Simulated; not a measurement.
# CuF2 (P2_1/c): equation of state

The task here is to estimate one member of a computed series from the others.

Method: DFT r²SCAN, scalar-relativistic, plane waves, PAW.

2 further runs of the same task are left out: 2 that didn't finish. Runs told in other sessions of the task aren't counted.

### The structure to begin with

The structure is monoclinic, space group P2_1/c (No. 14). The conventional cell has a = 3.344 Å, b = 4.523 Å, c = 5.302 Å, α = 90.00°, β = 120.86°, γ = 90.00°. Cu (site symmetry -1) is surrounded by 4 F at 1.90 to 1.92 Å. Around F (site symmetry 1) lie 2 Cu at 1.90 to 1.92 Å.

As a file:

```
CELL_PARAMETERS angstrom
3.34371 0.00000 0.02859
0.00000 4.52338 0.00000
-2.75803 0.00000 4.52762
ATOMIC_POSITIONS crystal
Cu 0.00000 0.00000 0.00000
Cu 0.00000 0.50000 0.50000
F 0.24738 0.30121 0.29051
F 0.75262 0.80121 0.20949
F 0.75262 0.69879 0.70949
F 0.24738 0.19879 0.79051
```

An earlier run at r²SCAN left this cell at 11.473 Å³/atom and 0.12 GPa (10×6×6 mesh). The large moments point both ways and cancel.

Volume factors to run: 0.980, 1.020, 0.960, 1.040.

Set-up of the first run:

input.yaml reads:

```yaml
crystal:
  lattice:
    - [3.321270129, 3.51e-08, 0.0283964725]
    - [4.69e-08, 4.4930181681, 4.21e-08]
    - [-2.7395212961, 1.39e-08, 4.4972324654]
  atoms:
    - { symbol: Cu, position: [0.0, 0.0, 0.0], spin: 0.82 }
    - { symbol: Cu, position: [0.0, 0.5, 0.5], spin: -0.82 }
    - { symbol: F, position: [0.2473773611, 0.3012140716, 0.2905115391] }
    - { symbol: F, position: [0.7526226365, 0.8012140851, 0.20948846] }
    - { symbol: F, position: [0.7526226389, 0.6987859284, 0.7094884609] }
    - { symbol: F, position: [0.2473773635, 0.1987859149, 0.79051154] }
basis:
  ecutwfc: 500
  ecutrho_ratio: 4
kpoints:
  mp_grid: { grid: [10, 6, 6] }
hamiltonian:
  xc: r2scan
scf:
  occupations: { method: gaussian, width: 0.05 }
output:
  forces: true
  stress: true
  eigenvalues: true
  populations: true
magnetization:
  spin_polarized: true
relax:
  f_tol: 0.01
  max_steps: 40
  cell: { stress_tol: 0.1, fix: [volume] }
```

Run with:

```sh
$ dft run input.yaml --threads 4 --pin off --max-ram 7168MiB --backend cpu --events-out ev --progress --plain --runs-dir out
```

Steps of the session up to this table: Scaling the volume by 0.980; At 1.020 of the relaxed volume; Scaling the volume by 0.960; Scaling the volume by 1.040.

One table of the session follows, with a row left open; its other results are not shown here.

It belongs to the step «The fit». 

```
volume (Å³/atom)  energy (meV/atom)  pressure (GPa)  gap (eV)
          11.014               5.51            3.96      1.16
          11.243                  ?               ?         ?
          11.473               0.00            0.12      1.26
          11.702               0.91           -1.34      1.32
          11.932               3.70           -2.51      1.39
```

Estimate the missing values for volume (Å³/atom) = 11.243.

Worked estimate for «energy (meV/atom)». A straight line through the neighbours (11.014, 5.51) and (11.473, 0.00) gives 5.51 + (0.00 − 5.51) × (11.243 − 11.014) / (11.473 − 11.014) = 2.76; a parabola fitted to 3 rows on both sides gives 1.54.

As computed: energy (meV/atom): 1.40; pressure (GPa): 1.91; gap (eV): 1.21. In «energy (meV/atom)» the line misses by +1.36 and the parabola by +0.14.

Limits of these values: Warnings in the runs' records: stability check not made.

Time and hardware: 5 of the runs behind this (inputs of 6 atoms) needed 1.9 to 3 min of wall time each (median 2.3 min), on 4 threads of Arm Neoverse V2. The hosts were shared with other jobs. The program was a development build.
